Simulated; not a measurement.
The system is IrPt.

```
Pt Ir
1.0
     1.39242    0.80392    4.49970
    -1.39242    0.80392    4.49970
     0.00000   -1.60783    4.49970
Pt Ir
1 1
Direct
  0.50000 0.50000 0.50000
  0.00000 0.00000 0.00000
```

The cell comes from a database or a generator and needn't be the stable form of this composition.

```yaml
Program: an electronic-structure code
Task: relaxation of cell and atoms
Functional: HSE03
Potentials_or_basis: built-in PAW
Cutoff: "420 eV (not typed: the program's choice for these potentials)"
k_mesh: 6 × 6 × 6
Occupations: fermi-dirac, width 0.05 eV
Spin: no spin polarisation
```

At the start: volume 15.11 Å³/atom.

Task: How do energy, volume and symmetry change on relaxing?

Result: It ends after 5 steps and the volume is 14.54 Å³/atom (-3.8 %); space group R-3m (No. 166, to 0.05 Å).

The path:
| step | energy change (eV) | largest force (eV/Å) | volume (Å³) |
| --- | --- | --- | --- |
| 1 | 0.0000 | 0.0000 | 30.22 |
| 2 | -0.0429 | 0.0000 | 29.27 |
| 3 | -0.0443 | 0.0000 | 29.06 |
| 4 | -0.0443 | 0.0000 | 29.08 |
| 5 | -0.0437 | 0.0000 | 29.08 |

Final structure:
```
Pt Ir
1.0
     1.37670    0.79484    4.42869
    -1.37670    0.79484    4.42869
     0.00000   -1.58968    4.42869
Pt Ir
1 1
Direct
  0.50000 0.50000 0.50000
  0.00000 0.00000 0.00000
```

Caveat: the k mesh is coarse (spacing up to 0.44 Å⁻¹), so the values aren't converged, least of all with exact exchange; the plane-wave basis is chosen anew once the cell has moved, so the energies of steps on either side of that aren't comparable; the PAW data sets come from PBE, with cores solved anew for the run's functional, which leaves a small shift of forces and pressure.

Run time: the HSE03 cell relaxation behind this (2 atoms in its input) took 65 s on one NVIDIA H100 GPU, with 2 threads of AMD EPYC 7R13 (Zen 3). The host was shared, and the program was a development build.
